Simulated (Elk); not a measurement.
Runs of Elk 11.2.3 (patched build) on MnO. The structure is cubic, space group Fm-3m (No. 225). The conventional cell has a = 4.448 Å, b = 4.448 Å, c = 4.448 Å, α = 90.00°, β = 90.00°, γ = 90.00°. Around Mn (site symmetry m-3m) lie 6 O at 2.22 Å. Around O (site symmetry m-3m) lie 6 Mn at 2.22 Å. The cell is a database's computed one.

| task | level | potentials or basis | tasks | muffin-tin radii | gmaxvr | lmaxapw | nxlo | rgkmax | gap on the mesh (eV) | moment (μB) |
| --- | --- | --- | --- | --- | --- | --- | --- | --- | --- | --- |
| single point | PBEsol | APW+lo converged | [0, 33, 43, 53, 73] | Mn 2.24, O 1.68 bohr | 20 | 10 | 2 | 10 | none | 4.76 |
| band structure | PBEsol | APW+lo | [0, 21] | O 1.68, Mn 2.24 bohr | 14 | 9 | - | 8 | - | 4.76 |
| band structure | LDA | APW+lo | [0, 21] | O 1.68, Mn 2.24 bohr | 14 | 9 | - | 8 | - | 4.60 |
| band structure | TB-mBJ | APW+lo | [0, 21] | O 1.68, Mn 2.24 bohr | 14 | 9 | - | 8 | (a) | 5.00 |

Alike in all rows: spin collinear, ferromagnetic start; cell as given; k mesh 10 × 10 × 10; smearing fermi-dirac 0.05 eV.

Task: Fill in the values left out.

Result: (a) 0.98.

Caveats: no other magnetic states were tried; a cell with one magnetic atom can't hold antiferromagnetic order, which such compounds often take; semilocal functionals often make such compounds metallic where correlation or magnetic order opens a gap, which also shifts bond lengths (some runs); this is a model potential without an energy functional, so only levels have meaning (some runs); the moments came out against the seed fields (some runs); their overall sign has no meaning (some runs).

A gap of «none» marks a metal or a gap under the smearing width.

Runs at the PBE level aren't shown here.

Wall times with 2 atoms in the input: PBEsol band structure, 57 s on 4 threads; LDA band structure, 61 s on 4 threads; PBEsol single point, 3.1 min on 2 threads; TB-mBJ band structure, 4.6 min on 4 threads. They ran on Arm Neoverse V1 or Arm Neoverse V2. Launch command of the longest: `OMP_NUM_THREADS=4 elk`. The times give a sense of scale, and aren't a controlled comparison. The hosts were shared with other jobs.
